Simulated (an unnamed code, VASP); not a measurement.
# LiBH4 in two plane-wave programs, part 2 of 2

One calculation is typed for both programs; each brings its own data sets. How far apart do they land? The cell is taken from a series of runs on this material, whose earlier steps may have relaxed, scaled, displaced or heated it; both programs get it as it stands.

VASP 6.6.1 and the unnamed code.

So far. Step 2 (VASP: single point, HSE06 with D3(BJ)): The run ends at a pressure of -1.17 GPa, with forces up to 0.047 eV/Å.

## (3) the unnamed code: single point, HSE06 with D3(BJ)

Level of this step: the unnamed code beside VASP: Kohn-Sham DFT, plane waves, HSE06 with D3(BJ) (unnamed code).

Unnamed-code runs on PAW files that the input asks for by source.

The same cell, functional and mesh now go to the unnamed code, which takes its cutoff from its data sets.

The input, input.yaml:

```yaml
crystal:
  lattice:
    - [4.3934957141, 0.0049798382, 0.0044897236]
    - [0.0047041698, 4.7891835909, -0.1282838073]
    - [-0.0058801216, -0.1817493349, 4.6249657411]
  atoms:
    - { symbol: Li, position: [0.9975871785, 0.1804965762, 0.0141088035] }
    - { symbol: Li, position: [0.4975698933, 0.3196807956, 0.4894558708] }
    - { symbol: B, position: [0.4971542572, 0.4481506282, -0.0029307774] }
    - { symbol: B, position: [0.9979982517, 0.0520687244, 0.5064933676] }
    - { symbol: H, position: [-0.0018969556, 0.8934306382, 0.7002699552] }
    - { symbol: H, position: [0.2233744032, 0.0035807164, 0.3571437433] }
    - { symbol: H, position: [0.9972826038, 0.2990229448, 0.5969345788] }
    - { symbol: H, position: [0.4978518537, 0.201194128, 0.906640382] }
    - { symbol: H, position: [0.2717974217, 0.496639502, 0.1464487467] }
    - { symbol: H, position: [0.7218856485, 0.4967500251, 0.1471066906] }
    - { symbol: H, position: [0.4970176574, 0.6067909379, 0.8032944361] }
    - { symbol: H, position: [0.7732767867, 1.0034883832, 0.3564332028] }
kpoints:
  mp_grid: { grid: [4, 4, 4] }
hamiltonian:
  xc: hse06
  pseudopotentials: { kind: paw, source: dft }
  dispersion: d3bj
scf:
  occupations: { method: fixed }
  n_extra_bands: 8
  lower_state_search: "off"
  convergence: { dr2_threshold: 1.0e-09 }
output:
  eigenvalues: true
```

The run is started by

```console
dft run input.yaml --threads 32 --pin off --max-ram 82944MiB --backend cuda --events-out ev --progress --plain --runs-dir out --devices 1 --max-vram 78GiB
```

Numbers of over 12 decimals in the logs are rounded to 6 here.

Output:

```text
scf.n_extra_bands = 8 over 10 filled bands (N_el = 20.0): the run solves 18 bands
GPUs: using 1 of 1 available (devices: 1).
Engine: dft, aarch64-unknown-linux-gnu
Pseudopotentials: kind: paw
Pseudopotential: Li, paw, valence charge 3, recommended cutoff 780 eV (normal), Li.paw
Pseudopotential: B, paw, valence charge 3, recommended cutoff 710 eV (normal), B.paw
Pseudopotential: H, paw, valence charge 1, recommended cutoff 800 eV (normal), H.paw
Functional definition: HSE06
  parameter a = 0.25
  parameter omega = 0.11/bohr
  exchange = pbe_x - a*pbe_x_sr(omega) + a*exact_x_sr(omega)
  correlation = pbe_c
davidson cushion auto → on  (no smearing: the cushion is to keep the highest requested band from converging to the state above it; pin scf.eigensolver.cushion to override)
device memory: the entry about to start is reckoned to put 2.4 GiB on a device that reports 150.3 GiB free (of which the cap on the GPU budget leaves the run 78.0 GiB)
GPU FFT provider: cuFFT
GPU libraries: cuBLAS 13.8.1, cuFFT 12.4.0, cuSOLVER 12.3.2
GPU matrix products: emulated (plane waves: as basis.precision tells), large ones in fixed point in workspaces of 1.00 GiB
Crystal: 12 atoms, lattice volume = 97.213 Å³
Basis set: ecut = 800 eV, 4961 PW (Γ)
Bands: 18, of which v1, the nominal top of the filled ones, is band 10 counted from 1 (9 counted from 0)
Symmetry: 1 space group operations
Space group: P1 (ITA 1), of the structure as read, at distance tolerance 4.6e-5 Å
k-points: 36 of 64 (time reversal used)
Non-local potential: Li, projectors of the file, l = 0: 2, l = 1: 1, l = 2: 2
Non-local potential: B, projectors of the file, l = 0: 3, l = 1: 2
Non-local potential: H, projectors of the file, l = 0: 2, l = 1: 1, l = 2: 1
PAW form: soft (Blöchl's): semilocal exchange-correlation on the pseudo side does not see the compensation charge
PAW frozen core: B, regenerated for the run's functional, and the local potential with it (the file was generated under x = pbe(κ = 0.804, μ = 0.219515), c = pbe(β = 0.066725))
PAW one-centre angular grid: Li, 110 points (default); XC on 64 Gauss nodes
PAW one-centre angular grid: B, 110 points (default); XC on 64 Gauss nodes
PAW one-centre angular grid: H, 110 points (default); XC on 64 Gauss nodes
Initial density: superposition of atomic densities (chi_scale 0.1, normalization cell, long waves kept (reshape's long-wave potential 0.01 eV rms))
Initial wavefunctions: pseudopotential atomic-orbital guess
GPU buffer pool allocated for 91125 grid points (all kernels)
GPU transforms: local potential and band sums: pruned to the plane-wave sphere, on 45×45×45
Functional: x = pbe(κ = 0.804, μ = 0.219515), c = pbe(β = 0.066725), warm-up for x = pbe(κ = 0.804, μ = 0.219515) + 0.25 (exact − pbe) at short range (hse, ω = 0.207870 Å⁻¹), c = pbe(β = 0.066725); HSE06 as pw.x's `hse` composes it (authors' and Libxc's form: `xc: wpbeh`)
SCF iter   1: F=—  HF=-857.522175 eV  |F-HF|=—  |Δ(HF+E_count)|=         —  Δρ=9.94e-2  dr2=1.29e1  ethr=1.00e-1  ⟨swp⟩=5.6  Hψ=2525  notcnv=0
preconditioner: auto → none  [insulator: Δε(μ)=8.054 eV  Ē_g=12.926 eV  n_scr=18 (ndim 8)  ℏωp=15.1 eV  f_vac=0.000]
iter 2 solved again at ethr=4.66e-3 eV; its pass at ethr=6.47e-2 eV (dr2=9.33e-1 eV) is discarded
SCF iter   2: F=—  HF=-853.250591 eV  |F-HF|=—  |Δ(HF+E_count)|=    4.27e0  Δρ=3.97e-2  dr2=9.49e-1  ethr=4.66e-3  ⟨swp⟩=2.5  Hψ=3241  notcnv=0  defer=7
SCF iter   3: F=—  HF=-853.009402 eV  |F-HF|=—  |Δ(HF+E_count)|=   2.41e-1  Δρ=1.30e-2  dr2=1.11e-1  ethr=4.66e-3  ⟨swp⟩=2.0  Hψ=1441  notcnv=0
SCF iter   4: F=-852.989692 eV  HF=-852.989598 eV  |F-HF|=9.36e-5  |Δ(HF+E_count)|=   1.98e-2  Δρ=1.02e-3  dr2=7.26e-4  ethr=5.55e-4  ⟨swp⟩=2.9  Hψ=1500  notcnv=0  defer=6
SCF 1 stopped early in 4 iterations: F = -852.989692 eV  dr2 = 7.26e-4
  greatest PAW one-centre occupation: 0.924 electrons in one spin orbital (limit 2), on the Li atom at site 0 (counted from 0), in its partial waves of l = 0
device memory: the entry about to start is reckoned to put 2.8 GiB (of the 3.2 GiB reckoned in all, the device holds 0.4 GiB already) on a device that reports 149.9 GiB free (of which the cap on the GPU budget leaves the run 77.6 GiB)
GPU FFT provider: cuFFT
GPU libraries: cuBLAS 13.8.1, cuFFT 12.4.0, cuSOLVER 12.3.2
GPU matrix products: emulated (plane waves: as basis.precision tells), large ones in fixed point in workspaces of 1.00 GiB
Initial density: handed on by an earlier stage of this run
Initial wavefunctions: those handed on with the density
GPU buffer pool allocated for 91125 grid points (all kernels)
GPU transforms: local potential and band sums: pruned to the plane-wave sphere, on 45×45×45
Functional: x = pbe(κ = 0.804, μ = 0.219515) + 0.25 (exact − pbe) at short range (hse, ω = 0.207870 Å⁻¹), c = pbe(β = 0.066725); HSE06 as pw.x's `hse` composes it (authors' and Libxc's form: `xc: wpbeh`)
Exchange kernel: α = 0.2500, screened, ω = 0.2079 Å⁻¹, Wigner–Seitz truncation, v(0) = 1043.0392 eV·Å³, q-mesh 4×4×4, nearest image of the exchange supercell L = 17.57 Å, pair-density grid 24×27×27, without the augmentation charges, whose exchange is taken in its separable form by FFT convolution over the k-point mesh (sized by the pseudopotential files, 45×45×45 at the most), smooth part of the exact exchange by density-matrix convolution in up to 10.94 GiB of GPU memory as planned if the GPU has room (build and FFT work areas not counted)
Frozen-core exchange: fock
SCF iter   1: F=—  HF=-853.762520 eV  |F-HF|=—  |Δ(HF+E_count)|=         —  Δρ=3.11e-3  dr2=3.70e-3  ethr=3.63e-5  ⟨swp⟩=6.3  Hψ=2947  notcnv=0
preconditioner: auto → none  [insulator: Δε(μ)=7.706 eV  Ē_g=13.372 eV  n_scr=18 (ndim 8)  ℏωp=15.1 eV  f_vac=0.000]
SCF iter   2: F=—  HF=-853.762412 eV  |F-HF|=—  |Δ(HF+E_count)|=   1.08e-4  Δρ=1.48e-3  dr2=8.61e-4  ethr=1.68e-5  ⟨swp⟩=2.3  Hψ=1456  notcnv=0
SCF iter   3: F=—  HF=-853.765513 eV  |F-HF|=—  |Δ(HF+E_count)|=   3.10e-3  Δρ=3.22e-4  dr2=7.46e-5  ethr=3.07e-6  ⟨swp⟩=4.1  Hψ=2083  notcnv=0  defer=2
SCF iter   4: F=—  HF=-853.765496 eV  |F-HF|=—  |Δ(HF+E_count)|=   1.69e-5  Δρ=2.58e-5  dr2=5.67e-6  ethr=3.35e-7  ⟨swp⟩=3.0  Hψ=1775  notcnv=0
SCF iter   5: F=-853.765534 eV  HF=-853.765535 eV  |F-HF|=1.45e-6  |Δ(HF+E_count)|=   3.91e-5  Δρ=5.77e-5  dr2=2.71e-6  ethr=2.25e-9  ⟨swp⟩=5.8  Hψ=2766  notcnv=0  defer=8
SCF 2 stopped early in 5 iterations: F = -853.765534 eV  dr2 = 2.71e-6
  greatest PAW one-centre occupation: 0.925 electrons in one spin orbital (limit 2), on the Li atom at site 0 (counted from 0), in its partial waves of l = 0
hybrid outer 1: dexx = +3.323e-3 eV, tail = 7.37e-6 eV
GPU FFT provider: cuFFT
GPU libraries: cuBLAS 13.8.1, cuFFT 12.4.0, cuSOLVER 12.3.2
GPU matrix products: emulated (plane waves: as basis.precision tells), large ones in fixed point in workspaces of 1.00 GiB
GPU buffer pool allocated for 91125 grid points (all kernels)
GPU transforms: local potential and band sums: pruned to the plane-wave sphere, on 45×45×45
Exchange kernel: α = 0.2500, screened, ω = 0.2079 Å⁻¹, Wigner–Seitz truncation, v(0) = 1043.0392 eV·Å³, q-mesh 4×4×4, nearest image of the exchange supercell L = 17.57 Å, pair-density grid 24×27×27, without the augmentation charges, whose exchange is taken in its separable form by FFT convolution over the k-point mesh (sized by the pseudopotential files, 45×45×45 at the most), smooth part of the exact exchange by density-matrix convolution in up to 10.94 GiB of GPU memory as planned if the GPU has room (build and FFT work areas not counted)
Frozen-core exchange: fock
SCF iter   1: F=—  HF=-853.765529 eV  |F-HF|=—  |Δ(HF+E_count)|=         —  Δρ=1.67e-5  dr2=1.49e-7  ethr=1.84e-7  ⟨swp⟩=2.8  Hψ=1482  notcnv=0
preconditioner: auto → none  [insulator: Δε(μ)=7.734 eV  Ē_g=13.391 eV  n_scr=18 (ndim 8)  ℏωp=15.1 eV  f_vac=0.001]
iter 2 solved again at ethr=6.19e-11 eV; its pass at ethr=7.16e-10 eV (dr2=1.24e-8 eV) is discarded
SCF iter   2: F=—  HF=-853.765529 eV  |F-HF|=—  |Δ(HF+E_count)|=   1.02e-8  Δρ=6.56e-6  dr2=1.80e-8  ethr=6.19e-11  ⟨swp⟩=2.0  Hψ=3714  notcnv=0
SCF iter   3: F=—  HF=-853.765529 eV  |F-HF|=—  |Δ(HF+E_count)|=  1.60e-10  Δρ=1.42e-6  dr2=8.71e-9  ethr=6.11e-11  ⟨swp⟩=3.0  Hψ=1628  notcnv=0
SCF iter   4: F=—  HF=-853.765529 eV  |F-HF|=—  |Δ(HF+E_count)|=   5.04e-8  Δρ=2.49e-6  dr2=6.48e-9  ethr=3.30e-12  ⟨swp⟩=6.3  Hψ=2881  notcnv=0  defer=43
SCF iter   5: F=-853.765529 eV  HF=-853.765529 eV  |F-HF|=5.34e-11  |Δ(HF+E_count)|=   2.47e-9  Δρ=3.44e-7  dr2=1.67e-10  ethr=3.30e-12  ⟨swp⟩=4.1  Hψ=2232  notcnv=0  defer=1
SCF 3 converged in 5 iterations: F = -853.765529 eV  dr2 = 1.67e-10
hybrid outer 2: dexx = +5.312e-8 eV, tail = 6.14e-10 eV, Δε = 4.97e-4 eV (about 8.84e-6 eV left of the loop's levels)
hybrid SCF converged: 2 outer / 10 inner (+4 warm-up), last move |dexx| = 5.31e-8 eV, tail = 6.14e-10 eV
Stability not checked: this state was not tested for a lower state beside it, because the functional holds exact exchange (a hybrid, or Hartree-Fock), whose exchange loop this test does not read (fock_operator; see scf.lower_state_search)
Free energy (F): -853.765529 eV
Frozen-core exchange: fock
Harris-Foulkes:  -853.765529 eV  (|F-HF|=5.34e-11)
Internal energy: -853.765529 eV  (E = F + TS)
E sigma→0 (E₀):  -853.765529 eV
Fermi energy:    -3.005769 eV
--- Per-component energies (eV) ---
  E_band       = -288.497429
  E_kinetic    = 349.172505
  E_local      = -691.703157  (includes V_loc(G=0)·N_el)
  E_nonlocal   = -20.151058
  E_hartree    = 201.078959
  E_xc         = -155.699032
  E_vxc        = -188.861271  (∫ρ·V_xc dr)
  E_exx        = -48.750727  (= α·E_x^exact, valence–valence)
  E_paw        = -189.468002  (= ΣΔE_a)
  E_vpaw       = -41.610741  (= ΣTr[D̂ρ^β])
  E_aug_tail   = -0.000180  (compensation charges beyond the density's cutoff)
  E_ewald      = -297.297157
  E_disp       = -0.922150  (pairwise vdW)
  E_core_change = -0.025529  (= ΣΔE_core)
  E_smearing   = -0.000000  (= −TS)
  E_closure    = -0.000000  (closes the sum)
  Σ components = -853.765529   (vs F -853.765529, Δ=-1.14e-13)
--- Band table (eV; the first three rows and the last of 36) ---
[... rows of the band table ...]
```

The job ended after 7.9 s (1 × NVIDIA GB200 (shared by up to 2 runs) with 32 threads of Arm Neoverse V2, shared host; peak memory 1.4 GiB).

Reading the cycles: dr2 is the Hartree energy of the density residual (eV), the measure of convergence; HF is the Harris–Foulkes estimate of the energy, which meets the free energy F at convergence.

## (4) Differences

Known differences besides the potentials themselves: exact exchange at q = 0 is treated differently, which shows on coarse meshes; VASP keeps PBE cores, the unnamed code makes them for the functional; fixed occupations in the unnamed code, narrow Gaussian smearing in VASP; the cutoff is 800 eV in the unnamed code and 650 eV in VASP; VASP takes a coarser grid for exact exchange (PRECFOCK = Fast). Total energies have different zeros and are not compared.

Both answers:

```
              quantity  unnamed  VASP  difference
gap on the k mesh (eV)   7.734  7.732      +0.002
```

A gap on the mesh is an upper bound, since the band edges may lie between its points.

## (5) Outcome

| Item | Value |
| --- | --- |
| difference in gap on the k mesh (single point, HSE06 with D3(BJ)) | 0.0024 eV |

What this shows: The difference in gap on the k mesh is 0.0024 eV (single point, HSE06 with D3(BJ)), within the 0.08 eV picked in this series as the mark of a large difference. How closely two codes agree says nothing of how well the functional describes the real material.

[Lines on the potential files, build, host, timing and source positions are cut from VASP's logs without a mark.]

[Logs are printed without paths, hosts, clocks, repeated set-up lines and the standing remarks that a program may print on its own settings, such as how far it seeks lower states.]

[Hosts, paths, dates, database ids (printed as entryN), source tags and the programs' standing remarks are cut or masked in the printed files.]

[VASP runs that did not converge can be left out without a line of their own.]
